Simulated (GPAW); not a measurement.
YSb2:

```
Sb Y
1.0
     1.80125   -3.18501    0.00000
     1.80125    3.18501    0.00000
     0.00000    0.00000    7.51645
Sb Y
2 1
Cartesian
  0.9006 1.5925 2.4521
  0.9006 -1.5925 5.0643
  0.0000 0.0000 0.0000
```

The cell comes from a database or a generator and needn't be the stable form of this composition.

| Property | Result |
| --- | --- |
| Program | GPAW 26.7.0 |
| Task | single point |
| Functional | PBE |
| Potentials or basis | GPAW PAW data sets (gpaw-data 1.2.1) |
| Cutoff | 600 eV |
| Basis | pw |
| k mesh | 9 × 9 × 4 |
| Occupations | fermi-dirac, width 0.05 eV |
| Spin | no spin polarisation |

On this cell: pressure -0.4 GPa; largest force 0.078 eV/Å; band gap on the k mesh none (metal or under the smearing width).

The same run follows on a disturbed copy (atoms moved at random, drawn with an rms of 0.05 Å):

```
Sb Y
1.0
     1.80125   -3.18501    0.00000
     1.80125    3.18501    0.00000
     0.00000    0.00000    7.51645
Sb Y
2 1
Direct
  0.00760 0.50265 0.32693
  0.50847 0.99537 0.67052
  0.00173 0.98865 0.00033
```

What changes?

The energy (extrapolated to zero smearing) moves by +2.0 meV/atom; pressure -0.5 GPa; largest force 0.225 eV/Å; band gap on the k mesh none (metal or under the smearing width).

Forces in eV/Å, atoms in the order of the input:
```
Sb  -0.040 -0.064 -0.141
Sb   0.003  0.017  0.225
Y    0.037  0.047 -0.084
```

Stress tensor (GPa, compression positive):
```
-0.29  0.08 -0.07
 0.08 -0.43 -0.35
-0.07 -0.35 -0.77
```

Of two timed runs behind this (PBE single point; inputs of 3 atoms), the shorter took 1.9 min of wall time and the longer 4 min, on one thread of AMD EPYC 7B13 (Zen 3) or Intel Xeon at 2.6 GHz (Ice Lake). The hosts were shared with other jobs, which can slow a run.
